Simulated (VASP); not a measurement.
Runs of VASP 6.6.1 on In2Au. It takes space group Fm-3m (No. 225, cubic). Conventional cell: a = 6.502 Å, b = 6.502 Å, c = 6.502 Å, α = 90.00°, β = 90.00°, γ = 90.00°. Au (site symmetry m-3m) is surrounded by 8 In at 2.82 Å. In (site symmetry -43m) has 4 Au at 2.82 Å as nearest neighbours. 

```tsv
task	level	smearing	gap on the mesh (eV)	pressure (GPa)
single point	PBE	gaussian 0.02 eV	none	5.6
band structure	revTPSS	fermi-dirac 0.05 eV	-	(a)
band structure	MS2	fermi-dirac 0.05 eV	-	0.3
single point	PBE	gaussian 0.012 eV	none	5.6
band structure	TPSS	fermi-dirac 0.05 eV	-	3.5
single point	PBE	gaussian 0.019 eV	none	5.6
```

Alike in all rows: potentials or basis VASP PAW PBE potentials, release 64 (Au, In_d); no spin polarisation; cell as given; k mesh 7 × 7 × 7; cutoff (eV) 520.

Problem. Fill in the values left out.

Solution. (a) 1.1.

Caveats: the PAW data sets were made with another functional, which shifts forces and pressure a little (some runs); spin-orbit coupling is left out, which moves the levels of the heavy elements (some runs).

A k mesh can miss the band edges, and the runs leave out spin-orbit coupling on Au, In.

A gap of «none» marks a metal or a gap under the smearing width.

Wall times with 3 atoms in the input: PBE single point (3 runs), 20 to 39 s each; TPSS band structure, 7.7 min; MS2 band structure, 7.8 min; revTPSS band structure, 9.7 min. They ran on one MPI rank of various AMD EPYC and Intel Xeon processors. Launch command: `mpirun -np 1 vasp_std > vasp.out`. This isn't a like-for-like benchmark. The hosts were shared with other jobs.
